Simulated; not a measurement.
The cell is InS (started from an entry of an open crystallographic database); cell and atoms were relaxed with r2SCAN. Space group Pnnm (No. 58), orthorhombic; a = 4.698 Å, b = 10.671 Å, c = 3.964 Å in the conventional setting, 24.84 Å³ an atom. Around In lie 3 S at 2.53–2.56 Å and 1 In at 2.80 Å; around S lie 3 In at 2.53–2.56 Å.

```
CELL_PARAMETERS angstrom
4.69768 0.00000 0.00000
0.00000 10.67145 0.00000
0.00000 0.00000 3.96438
ATOMIC_POSITIONS crystal
In 0.12363 0.11937 0.00000
In 0.87637 0.88063 0.00000
In 0.62363 0.38063 0.50000
In 0.37637 0.61937 0.50000
S 0.95804 0.34449 0.00000
S 0.04196 0.65551 0.00000
S 0.45804 0.15551 0.50000
S 0.54196 0.84449 0.50000
```

The questions ask for values computed with a PAW code on this geometry. The values are computed, non-magnetic, and not measurements.

(1) Is there a gap with r2SCAN, and of what kind?

(2) Estimate the gap with PBE+SOC on 6×4×6.

(3) How does the gap change from r2SCAN to HSE06 (4×2×4)?

(4) Estimate the gap with PBE0 on 4×2×4.

(5) What are ε∞ and the Born charges with r2SCAN?

(6) What do these levels agree on?

## Answers

(1) With r2SCAN the valence top lies at Γ–X (0.69 of the way from Γ) and the conduction bottom at Y–Γ (0.45 of the way from Y), 1.78 eV higher; the smallest vertical gap, at Y–Γ (0.50 of the way from Y), is 2.11 eV.

(2) PBE+SOC gives an indirect gap of 1.41 eV, from Γ–X (0.69 of the way from Γ) to Y–Γ (0.45 of the way from Y); the least direct gap is 1.74 eV at Y–Γ (0.50 of the way from Y). The gap differs by -0.37 eV from r2SCAN's.

(3) The HSE06 gap is indirect, 2.19 eV (Γ–X (0.69 of the way from Γ) to Y–Γ (0.45 of the way from Y)), below the direct gap of 2.53 eV at Y–Γ (0.50 of the way from Y). The gap differs by +0.41 eV from r2SCAN's.

(4) With PBE0 the valence top lies at Γ–X (0.69 of the way from Γ) and the conduction bottom at Y–Γ (0.45 of the way from Y), 2.80 eV higher; the smallest vertical gap, at Y–Γ (0.50 of the way from Y), is 3.13 eV. The gap differs by +1.02 eV from r2SCAN's.

(5) The clamped-ion dielectric constant comes out as 6.84, 9.48 and 7.21 along x, y and z. Born charges, averaged over directions: In +2.57, S -2.57 e.

(6) Among these functionals the gap stays indirect.

Only the levels marked +SOC include spin-orbit coupling.

Where an edge lies off the special points, it is a point of the mesh or the k point where a search put PBE's edge or least direct gap, reused for the other functionals, whose own edges may lie a little apart.

The meshes of the hybrids are coarse, so their gaps aren't converged to the digits shown.

PBE's own run along the path (1.42 eV) came before the search for the edges and missed one, so it isn't listed.

Cost: 8 timed runs behind this (inputs of 8 atoms) took 15 s to 4.6 min of wall time each (median 51 s), on 2 threads of AMD EPYC 7R13 (Zen 3), plus one NVIDIA H100 GPU for 3 of the runs. For example: PBE band structure, 19 s on 2 threads; r2SCAN single point, 21 s on 2 threads; PBE relaxation, 48 s on 2 threads; PBE0 single point, 54 s on one NVIDIA H100 GPU, with 2 threads; HSE06 single point, 67 s on one NVIDIA H100 GPU, with 2 threads; r2SCAN relaxation, 92 s on 2 threads. Launch command of the longest: `dft run input.yaml --threads 2 --pin off --max-ram 29491MiB --backend cpu --events-out ev --progress --plain --runs-dir out`. Each time covers all that its run computed. The hosts were shared with other jobs. The program was a development build.
